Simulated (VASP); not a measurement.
Crystal: SnSeS.

```xyz
3
Lattice="3.7602 0.0000 0.0000 -1.8801 3.2564 0.0000 0.0000 0.0000 6.3640" Properties=species:S:1:pos:R:3 pbc="T T T"
Sn    0.0000    2.1710    0.0487
Se    0.0000    0.0000    4.8221
S     1.8801    1.0855    1.4933
```

The cell comes from a database or a generator and needn't be the stable form of this composition.

Base run:

| Item | Value |
| --- | --- |
| Program | VASP 6.6.1 |
| Functional | PBEsol |
| Potentials or basis | VASP PAW PBE potentials, release 64 (Sn_d, Se, S) |
| Cutoff | 520 eV |
| k mesh | 8 × 8 × 4 |
| Occupations | gaussian, width 0.02 eV |
| Spin | no spin polarisation |

Its results: band gap on the k mesh 0.92 eV, indirect (least direct gap 1.32 eV); electronic dielectric tensor (diagonal) 10.05, 10.05, 5.88.

Task: The run is repeated on the same cell with these changes: functional from PBEsol to LDA; potentials or basis from VASP PAW PBE potentials, release 64 (Sn_d, Se, S) to VASP PAW LDA potentials, release 64 (Sn_d, Se, S). What comes out?

Result: Band gap on the k mesh 0.86 eV, indirect (least direct gap 1.21 eV); electronic dielectric tensor (diagonal) 10.41, 10.41, 6.17.

Caveats: spin-orbit coupling is left out, which moves the levels of the heavy elements.

A k mesh can miss the band edges.

Of two timed runs behind this (inputs of 3 atoms), the shorter needed 3.5 min of wall time and the longer 5.3 min, on 4 MPI ranks of Intel Xeon 6975P-C (Granite Rapids). Launch command: `mpirun -np 4 vasp_std > vasp.out`. The hosts were shared with other jobs, which can slow a run.
